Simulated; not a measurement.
## Two states of FeBiO3

```yaml
crystal:
  lattice:
    - [2.81548, 1.62552, 4.66650]
    - [-2.81548, 1.62552, 4.66650]
    - [0.00000, -3.25105, 4.66650]
  atoms:
    - { symbol: Bi, position: [0.00000, 0.00000, 0.00000] }
    - { symbol: Bi, position: [0.50000, 0.50000, 0.50000] }
    - { symbol: Fe, position: [0.22080, 0.22080, 0.22080] }
    - { symbol: Fe, position: [0.72080, 0.72080, 0.72080] }
    - { symbol: O, position: [0.39770, 0.52310, 0.93430] }
    - { symbol: O, position: [0.93430, 0.39770, 0.52310] }
    - { symbol: O, position: [0.52310, 0.93430, 0.39770] }
    - { symbol: O, position: [0.43430, 0.02310, 0.89770] }
    - { symbol: O, position: [0.02310, 0.89770, 0.43430] }
    - { symbol: O, position: [0.89770, 0.43430, 0.02310] }
```

Method: PBE, with U_eff = 3.84 eV on Fe d (all-electron-ortho-atomic projectors); PAW, plane waves to 420 eV, 4×4×4 Γ-centred mesh, cold occupations (width 0.1072 eV), atoms fixed.

State A: Fe3 up, Fe4 down (collinear spin). State B: Fe3 up, Fe4 up (collinear spin).

Problem. Which state is lower, and how do they differ?

Solution. State A is lower by 51.0 meV an atom at zero smearing.

```tsv
state	free energy (meV/atom)	largest moment in a small sphere (μB)	net moment (μB/cell)	gap on mesh (eV)	pressure (GPa)	largest force (eV/Å)
A	0.0	3.79	0.00	2.24	1.6	0.16
B	51.0	3.90	10.00	1.12	3.1	0.24
```

Origin: a database entry at a rescaled volume. Caveats: no spin-orbit coupling, which can shift this gap by tenths of an eV; gaps of Fe, Co and Ni magnets come out low on these datasets.

Time and hardware: of two timed runs behind this (inputs of 10 atoms), the shorter needed 67 s of wall time and the longer 2.4 min, on 2 threads (processor not recorded). The program was a development build.
